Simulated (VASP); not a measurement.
# GaAs (P6_3mc) in VASP: notebook, part 2 of 2

VASP 6.6.1. Earlier steps stand in the parts before.

### Step 3. Relaxation of cell and atoms, LDA

This run uses another cell than the first one, of 22.74 Å³/atom, 1.035 times its volume.

INCAR

```
ALGO     = Fast           # electronic algorithm
EDIFF    = 1E-6           # SCF threshold, eV
EDIFFG   = -0.005         # ionic threshold
ENCUT    = 600            # plane-wave cutoff, eV
IBRION   = 2              # ionic algorithm
ISIF     = 3              # what is computed and relaxed
ISMEAR   = 0              # smearing method
LASPH    = True           # aspherical terms in the spheres
LCHARG   = False          # write CHGCAR
LREAL    = False          # projectors in reciprocal space
LWAVE    = False          # write WAVECAR
NELM     = 80             # most SCF steps
NSW      = 100            # ionic steps
PREC     = Accurate       # precision mode
SIGMA    = 0.01           # smearing width, eV
```

KPOINTS

```
k-points
0
Gamma
  12 12 6
```

POSCAR

```
GaAs
1.0
    3.9935904432      0.0000000000      0.0000000000
   -1.9967952216      3.4585507761      0.0000000000
    0.0000000000      0.0000000000      6.5861091900
Ga As
2 2
Direct
    0.3333333300      0.6666666700      0.9999841000
    0.6666666700      0.3333333300      0.4999841000
    0.3333333300      0.6666666700      0.3740159000
    0.6666666700      0.3333333300      0.8740159000
```

Potentials or basis: VASP PAW LDA potentials, release 64 (Ga_d, As).

The run is started by

```bash
cat potpaw_LDA.64/Ga_d/POTCAR potpaw_LDA.64/As/POTCAR > POTCAR
mpirun -np 1 vasp_std > vasp.out
```

OUTCAR:

```text
EDIFF = 1E-6
   EDIFFG = -0.005
   ENCUT = 600
   IBRION = 2
   ISIF = 3
   ISMEAR = 0
   LASPH = True
   LREAL = False
   NELM = 80
   NSW = 100
   PREC = Accurate

 ion  position               nearest neighbor table
   1  0.333  0.667  1.000-   4 2.45   4 2.45   4 2.45   3 2.46
   2  0.667  0.333  0.500-   3 2.45   3 2.45   3 2.45   4 2.46
   3  0.333  0.667  0.374-   2 2.45   2 2.45   2 2.45   1 2.46
   4  0.667  0.333  0.874-   1 2.45   1 2.45   1 2.45   2 2.46

  LATTYP: Found a hexagonal cell.
 ALAT       =     3.9935904432
 C/A-ratio  =     1.6491699096

  Lattice vectors:

 A1 = (   3.9935904432,   0.0000000000,   0.0000000000)
 A2 = (  -1.9967952216,   3.4585507761,   0.0000000000)
 A3 = (   0.0000000000,   0.0000000000,   6.5861091900)

Analysis of symmetry for initial positions (statically):
=====================================================================
 Subroutine PRICEL returns:
 Original cell was already a primitive cell.

 Routine SETGRP: Setting up the symmetry group for a
 hexagonal supercell.

 Subroutine GETGRP returns: Found 12 space group operations
 (whereof  6 operations were pure point group operations)
 out of a pool of 24 trial point group operations.

The static configuration has the point symmetry C_3v.
 The point group associated with its full space group is C_6v.

Analysis of symmetry for dynamics (positions and initial velocities):
=====================================================================
 Subroutine PRICEL returns:
 Original cell was already a primitive cell.

 Routine SETGRP: Setting up the symmetry group for a
 hexagonal supercell.

 Subroutine GETGRP returns: Found 12 space group operations
 (whereof  6 operations were pure point group operations)
 out of a pool of 24 trial point group operations.

The dynamic configuration has the point symmetry C_3v.
 The point group associated with its full space group is C_6v.

 Subroutine INISYM returns: Found 12 space group operations
 (whereof  6 operations are pure point group operations),
 and found     1 'primitive' translations

----------------------------------------------------------------------------------------

                                     Primitive cell
[... 93 lines left out ...]
   ENCUT  =  600.0 eV  44.10 Ry    6.64 a.u.   7.98  7.98 13.15*2*pi/ulx,y,z
   NELM   =     80;   NELMIN=  2; NELMDL= -5     # of ELM steps
   EDIFF  = 0.1E-05   stopping-criterion for ELM
   LREAL  =      F    real-space projection
   EDIFFG = -.5E-02   stopping-criterion for IOM
   NSW    =    100    number of steps for IOM
   IBRION =      2    ionic relax: 0-MD 1-quasi-New 2-CG
   NFREE  =      1    steps in history (QN), initial steepest desc. (CG)
   ISIF   =      3    stress and relaxation
   ISYM   =      2    0-nonsym 1-usesym 2-fastsym
   POTIM  = 0.5000    time-step for ionic-motion
   TEBEG  =    0.0;   TEEND  =   0.0 temperature during run
   PSTRESS=    0.0 pullay stress
   NELECT =      36.0000    total number of electrons
   NUPDOWN=      -1.0000    fix difference up-down
   EMIN   =  10.00;   EMAX   =-10.00  energy-range for DOS
   EFERMI =   0.00;   METHOD = LEGACY
   ISMEAR =     0;   SIGMA  =   0.01  broadening in eV -4-tet -1-fermi 0-gaus
   EFERMI_NEDOS =   21; number of points for ismear=-14 and -15
   IALGO  =     68    algorithm
   IMIX   =      4    mixing-type and parameters
     AMIX     =   0.40;   BMIX     =  1.00
     AMIX_MAG =   1.60;   BMIX_MAG =  1.00
  volume/ion in A,a.u.               =      22.74       153.47
  Fermi-wavevector in a.u.,A,eV,Ry     =   1.201933  2.271323 19.655549  1.444642
  Thomas-Fermi vector in A             =   2.337728
   LORBIT       =      0    0 simple, 1 ext, 2 COOP (PROOUT), +10 PAW based schemes
   GGA     = CA    functional components
   LHFCALC =     F    Hartree Fock is set to
   AEXX    =    0.0000 exact exchange contribution
   IVDW    =     0    specifies the selected vdW correction
   LEPSILON=     F    determine dielectric tensor
   LRPA    =     F    only Hartree local field effects (RPA)
 conjugate gradient relaxation of ions
 non-spin polarized calculation
 RMM-DIIS sequential band-by-band and
 Gauss-broadening in eV      SIGMA  =   0.01
  energy-cutoff  :      600.00
  volume of cell :       90.97
 maximum number of plane-waves:      3056
 NGX is ok and might be reduce to    32
   NGX = 15   NGY = 15   NGZ = 27

--------------------------------------- Ionic step        1  -------------------------------------------

 number of electron      35.9999993 magnetization

 Free energy of the ion-electron system (eV)
  ---------------------------------------------------
  ext. energy  EPLUGINS =         0.00000000
  ---------------------------------------------------
  free energy    TOTEN  =       -19.22124929 eV

  energy without entropy =      -19.22124929  energy(sigma->0) =      -19.22124929

 E-fermi :   3.9255     XC(G=0):  -9.8782

 val. band max:        3.8328427254   @ k =   0.0000   0.0000   0.0000
 cond. band min:       4.1209989846   @ k =   0.0000   0.0000   0.0000
 fundamental gap:      0.2881562592
 Fermi energy:         3.9255177749
[... 1360 lines left out ...]
--------------------------------------- Ionic step        5  -------------------------------------------

 number of electron      36.0000001 magnetization

 Free energy of the ion-electron system (eV)
  ---------------------------------------------------
  ext. energy  EPLUGINS =         0.00000000
  ---------------------------------------------------
  free energy    TOTEN  =       -19.23952154 eV

  energy without entropy =      -19.23952154  energy(sigma->0) =      -19.23952154

 E-fermi :   4.1878     XC(G=0): -10.0101

 val. band max:        4.1252281447   @ k =   0.0000   0.0000   0.0000
 cond. band min:       4.6362486220   @ k =   0.0000   0.0000   0.0000
 fundamental gap:      0.5110204773
 Fermi energy:         4.1877734623
[... 631 lines left out ...]
  FREE ENERGIE OF THE ION-ELECTRON SYSTEM (eV)
  ---------------------------------------------------
  free  energy   TOTEN  =       -19.2395215358 eV

  energy  without entropy=      -19.2395215358  energy(sigma->0) =      -19.23952154

 reached required accuracy - stopping structural energy minimisation
```

CONTCAR:

```text
GaAs
   1.00000000000000
     3.9543078368874660    0.0000000000000000    0.0000000000000000
    -1.9771539184437330    3.4245310411071297   -0.0000000000000000
     0.0000000000000000    0.0000000000000000    6.5202956995004397
  Ga              As
     2     2
Direct
     0.3333333300000021    0.6666666699999979    0.0000380842430578
     0.6666666699999979    0.3333333300000021    0.5000380842430580
     0.3333333300000021    0.6666666699999979    0.3739619157569444
     0.6666666699999979    0.3333333300000021    0.8739619157569444

  0.00000000E+00  0.00000000E+00  0.00000000E+00
  0.00000000E+00  0.00000000E+00  0.00000000E+00
  0.00000000E+00  0.00000000E+00  0.00000000E+00
  0.00000000E+00  0.00000000E+00  0.00000000E+00
```

It took 8.4 min on 1 thread of Intel Xeon Platinum 8488C (Sapphire Rapids), shared host; peak memory 0.32 GiB.

Results:

```
Free energy                            : -19.2395 eV
Relaxed volume                         : 22.07 Å³/atom
Relaxed cell                           : a = 3.954 Å, b = 3.954 Å, c = 6.520 Å, α = 90.00°, β = 90.00°, γ = 120.00°
Space group after relaxing (to 0.05 Å) : P6_3mc (No. 186)
Energy gained by relaxing              : 4.6 meV/atom
Ionic steps                            : 5
Pressure after relaxing                : 0.0 GPa
Band gap on the k mesh                 : 0.51 eV, direct
```

The path:
| step | energy change (eV) | largest force (eV/Å) | pressure (GPa) | volume (Å³) |
| --- | --- | --- | --- | --- |
| 1 | 0.0000 | 0.0009 | -2.09 | 90.97 |
| 2 | -0.0148 | 0.0134 | 1.00 | 87.11 |
| 3 | -0.0183 | 0.0086 | 0.00 | 88.25 |
| 4 | -0.0183 | 0.0084 | -0.10 | 88.30 |
| 5 | -0.0183 | 0.0016 | 0.01 | 88.30 |

Final structure:
```
CELL_PARAMETERS angstrom
3.95431 0.00000 0.00000
-1.97715 3.42453 0.00000
0.00000 0.00000 6.52030
ATOMIC_POSITIONS crystal
Ga 0.33333 0.66667 0.00004
Ga 0.66667 0.33333 0.50004
As 0.33333 0.66667 0.37396
As 0.66667 0.33333 0.87396
```

### Step 4. Single point, LDA

This run uses another cell than the first one, of 22.74 Å³/atom, 1.035 times its volume.

INCAR

```
SYSTEM = GaAs
  ALGO = Fast
  EDIFF = 1E-6
  ENCUT = 520
  GGA = CA
  ISIF = 2
  ISMEAR = 0
  LASPH = .TRUE.
  LCHARG = .FALSE.
  LREAL = .FALSE.
  LWAVE = .FALSE.
  NBANDS = 26
  NELM = 80
  PREC = Accurate
  SIGMA = 0.1
```

KPOINTS

```
k-points
0
G
  6 6 4
  0 0 0
```

POSCAR is that of step 3.

The run is started by

```bash
cat potpaw_LDA.64/Ga_d/POTCAR potpaw_LDA.64/As/POTCAR > POTCAR
mpirun -np 1 vasp_std > vasp.out
```

Run time: 66 s. Hardware: 1 thread of Intel Xeon Platinum 8488C (Sapphire Rapids), shared host; peak memory 0.18 GiB.

Results (log left out):

| Property | Result |
| --- | --- |
| Free energy | -19.1939 eV |
| Pressure | -2.1 GPa |
| Band gap on the k mesh | 0.29 eV, direct |

Stress tensor (GPa, compression positive):
```
-2.03  0.00  0.00
 0.00 -2.03  0.00
 0.00  0.00 -2.28
```

Levels at points of the mesh, in eV from the valence-band top:
```tsv
k point	band 16	band 17	band 18	band 19	band 20	band 21
(0.00, 0.00, 0.00)	-0.19	0.00	0.00	0.29	0.57	3.42
(0.50, 0.00, 0.00)	-2.73	-2.45	-1.23	1.20	2.17	3.69
(0.00, 0.00, 0.50)	-0.71	-0.71	-0.71	1.30	1.30	4.24
(0.50, 0.00, 0.50)	-2.23	-2.10	-2.10	1.15	1.15	2.83
```

### Step 5. Summary

```csv
task,cell,k mesh,cutoff (eV),smearing,gap on the mesh (eV),pressure (GPa)
single point,"P6_3mc, 21.97 Å³/atom",12 × 12 × 6,520,gaussian 0.01 eV,0.55,0.3
relaxation of cell and atoms,relaxed,12 × 12 × 6,600,gaussian 0.01 eV,0.51,0.0
single point,"P6_3mc, 22.74 Å³/atom",6 × 6 × 4,520,gaussian 0.1 eV,0.29,-2.1
```

Alike in all rows: level LDA; potentials or basis VASP PAW LDA potentials, release 64 (Ga_d, As); no spin polarisation.

Total energies depend on the potentials used, so only differences within one code and one set of settings carry meaning.
